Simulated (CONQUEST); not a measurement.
BRh:

```xyz
8
Lattice="3.3771 0.0000 0.0000 0.0000 4.0957 0.0000 0.0000 0.0000 5.8493" Properties=species:S:1:pos:R:3 pbc="T T T"
Rh    0.0000    1.0239    3.8995
Rh    1.6885    1.0239    0.9749
Rh    0.0000    3.0718    1.9498
Rh    1.6885    3.0718    4.8744
B     0.0000    2.0478    0.0000
B     1.6885    2.0478    2.9246
B     0.0000    0.0000    0.0000
B     1.6885    0.0000    2.9246
```

The cell comes from a database or a generator and needn't be the stable form of this composition.

```yaml
Program: CONQUEST 1.3
Task: single point
Functional: PBE
Potentials_or_basis: PseudoDojo NC PBE, DZP, grid cutoff 120 Ha
k_mesh: 8 × 7 × 5
Occupations: fermi-dirac, width 0.05 eV
Spin: no spin polarisation
```

On this cell: pressure 6.5 GPa; largest force 0.012 eV/Å; band gap on the k mesh none (metal or under the smearing width).

The same run follows on a disturbed copy (atoms moved at random, drawn with an rms of 0.05 Å):

```
Rh B
1.0
     3.37707    0.00000    0.00000
     0.00000    4.09568    0.00000
     0.00000    0.00000    5.84926
Rh B
4 4
Direct
  0.01693 0.26108 0.66890
  0.51693 0.26108 0.16890
  0.49894 0.75171 0.83395
  0.99894 0.75171 0.33395
  0.00722 0.49181 0.99885
  0.50722 0.49181 0.49885
  0.00799 0.99817 0.99983
  0.50799 0.99817 0.49983
```

Question: What does the disturbed cell give?

Answer: The energy (extrapolated to zero smearing) moves by +9.6 meV/atom; pressure 6.9 GPa; largest force 0.979 eV/Å; band gap on the k mesh none (metal or under the smearing width).

Forces in eV/Å, atoms in the order of the input:
```
Rh  -0.568 -0.758 -0.246
Rh  -0.568 -0.758 -0.246
Rh   0.528  0.506  0.002
Rh   0.528  0.506  0.002
B    0.054  0.311  0.150
B    0.054  0.311  0.150
B   -0.032 -0.031  0.084
B   -0.032 -0.031  0.084
```

Stress tensor (GPa, compression positive):
```
6.38 0.35 0.69
0.35 7.99 0.14
0.69 0.14 6.46
```

The forces don't sum to zero, so they hold noise of the program's grid.

Caveats: the box holds several primitive cells, so bands are folded and the points are those of the box's own zone; the basis of atomic orbitals isn't converged, which shifts pressures, moduli and gaps.

Of two timed runs behind this (PBE single point), the shorter needed 3.4 min of wall time and the longer 3.9 min, on one thread of Intel Xeon Platinum 8581C (Emerald Rapids). Launch command: `OMP_NUM_THREADS=1 Conquest`. The hosts were shared, so the times are rough.
